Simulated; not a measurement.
Input of a run:

Contents of input.yaml:

```yaml
crystal:
  lattice:
    - [0.0, 2.92585, 2.92585]
    - [2.92585, 0.0, 2.92585]
    - [2.92585, 2.92585, 0.0]
  atoms:
    - { symbol: Hg, position: [0.0, 0.0, 0.0] }
    - { symbol: S, position: [0.75, 0.75, 0.75] }
hamiltonian:
  xc: { exchange: rpw86, correlation: pbe }
  pseudopotentials: { kind: paw_fr }
magnetization:
  noncollinear: true
  spin_orbit: true
kpoints:
  mp_grid: { grid: [8, 8, 8] }
scf:
  occupations: { method: fermi_dirac, width: 0.01 }
output:
  forces: true
  stress: true
  eigenvalues: true
  efg: {}
```

Potentials or basis: built-in PAW.

Launch:

```sh
$ dft run input.yaml --threads 1 --pin off --max-ram 2560MiB --backend cpu --events-out ev --progress --plain --runs-dir out
```

(1) What does it give for the pressure?

(2) Estimate the band gap on the k mesh.

Answers

(1) 6.9 GPa.

(2) 0.11 eV, direct.

Caveat: the PAW data sets come from PBE, with cores solved anew for the run's functional, which leaves a small shift of forces and pressure.

Run time: the run behind this (2 atoms in its input) took 10 s on one thread of Arm Neoverse V2, with a peak memory of 0.56 GiB. The host was shared, so the time is rough. The program was a development build.
